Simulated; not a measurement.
# LuN: relaxation of cell and atoms with PBE+D4

LuN:

```
Lu N
1.0
     0.00000    2.38300    2.38300
     2.38300    0.00000    2.38300
     2.38300    2.38300    0.00000
Lu N
1 1
Cartesian
  0.0000 0.0000 0.0000
  2.3830 2.3830 2.3830
```

```json
{"Program": "unnamed code", "Task": "relaxation of cell and atoms", "Functional": "PBE", "Dispersion": "D4", "Potentials or basis": "built-in PAW", "Cutoff": "420 eV (not typed: the program's choice for these potentials)", "k mesh": "10 × 10 × 10", "Occupations": "fermi-dirac, width 0.05 eV", "Spin": "no spin polarisation"}
```

The relaxed volume is 13.19 Å³/atom, the relaxed cell is a = 3.341 Å, b = 3.341 Å, c = 3.341 Å, α = 60.00°, β = 60.00°, γ = 60.00° and the space group after relaxing (to 0.05 Å) is Fm-3m (No. 225). The energy gained by relaxing is 4.8 meV/atom, the ionic steps are 7 and the pressure after relaxing is 0.0 GPa. The band gap on the k mesh is none (metal or under the smearing width).

The path:
| step | energy change (eV) | largest force (eV/Å) | volume (Å³) |
| --- | --- | --- | --- |
| 1 | 0.0000 | 0.0000 | 27.06 |
| 2 | -0.0078 | 0.0000 | 25.95 |
| 3 | -0.0109 | 0.0000 | 26.40 |
| 4 | -0.0109 | 0.0000 | 26.39 |
| 5 | -0.0096 | 0.0000 | 26.39 |
| 6 | -0.0096 | 0.0000 | 26.38 |
| 7 | -0.0096 | 0.0000 | 26.38 |

Final structure:
```xyz
2
Lattice="0.0000 2.3626 2.3626 2.3626 0.0000 2.3626 2.3626 2.3626 0.0000" Properties=species:S:1:pos:R:3 pbc="T T T"
Lu    0.0000    0.0000    0.0000
N     2.3626    2.3626    2.3626
```

Levels at points of the mesh, in eV from the Fermi level:
```csv
k point,band 11,band 12,band 13,band 14,band 15,band 16,band 17,band 18,band 19
"(0.00, 0.00, 0.00)",-3.13,-3.13,0.09,0.09,0.09,3.26,3.26,3.26,3.61
"(0.00, 0.00, -0.50)",-3.15,-3.12,-3.12,-2.79,-2.79,6.11,6.85,7.06,7.06
"(0.00, -0.50, -0.50)",-3.18,-3.17,-2.34,-0.57,-0.57,-0.09,7.65,7.85,8.97
```

Wall time 9 s on 2 threads of Arm Neoverse V1, on a shared host, peak memory 0.32 GiB.

Caveat: the plane-wave basis is chosen anew once the cell has moved, so the energies of steps on either side of that aren't comparable; the pressure holds a Pulay correction of +0.4 GPa for the finite cutoff; pairwise dispersion overbinds metals, which lowers pressure and volume. The run has no spin-orbit coupling, so splittings on Lu are missing.
